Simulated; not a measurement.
The system is SrHI.

```xyz
6
Lattice="4.3710 0.0000 0.0000 0.0000 4.3710 0.0000 0.0000 0.0000 8.4500" Properties=species:S:1:pos:R:3 pbc="T T T"
I     2.1855    0.0000    2.5350
I     0.0000    2.1855    5.9150
Sr    2.1855    0.0000    6.7600
Sr    0.0000    2.1855    1.6900
H     2.1855    2.1855    0.0000
H     0.0000    0.0000    0.0000
```

Base run:

| Property | Result |
| --- | --- |
| Program | unnamed code |
| Functional | r2SCAN |
| Potentials or basis | all-electron LAPW, scalar-relativistic |
| Cutoff | 140 eV |
| Density cutoff | 561 eV |
| Basis error allowed | 0.002 eV/atom |
| k mesh | 6 × 6 × 3 |
| Occupations | fermi-dirac, width 0.05 eV |
| Spin | no spin polarisation |

Its results: band gap on the k mesh 2.72 eV, indirect (least direct gap 2.81 eV); pressure 1.1 GPa; largest force 1.839 eV/Å.

Q: The run is repeated on the same cell with these changes: functional from r2SCAN to PBEsol. What comes out?

A: Band gap on the k mesh 2.20 eV, indirect (least direct gap 2.34 eV); pressure -0.6 GPa; largest force 1.695 eV/Å.

r2SCAN gives the wider gap, since meta-GGAs in the generalised Kohn-Sham scheme recover part of the derivative discontinuity.

Caveats: spin-orbit coupling is left out, which moves the levels of the heavy elements; forces of over 1 eV/Å show positions far from the minimum, so gaps and moduli don't describe the material at rest; the mesh misses the band edges, which the band path finds closer together (some runs).

Not every run made on this cell is shown here.

Wall-clock times with 6 atoms in the input: PBEsol band structure, 7.3 s; r2SCAN band structure, 8.4 s. They ran on 4 threads of Intel Xeon 6975P-C (Granite Rapids). Launch command: `dft run input.yaml --threads 4 --pin off --max-ram 12288MiB --backend cpu --events-out ev --progress --plain --runs-dir out`. The times give a sense of scale, and aren't a controlled comparison. The hosts were shared with other jobs. The program was a development build.
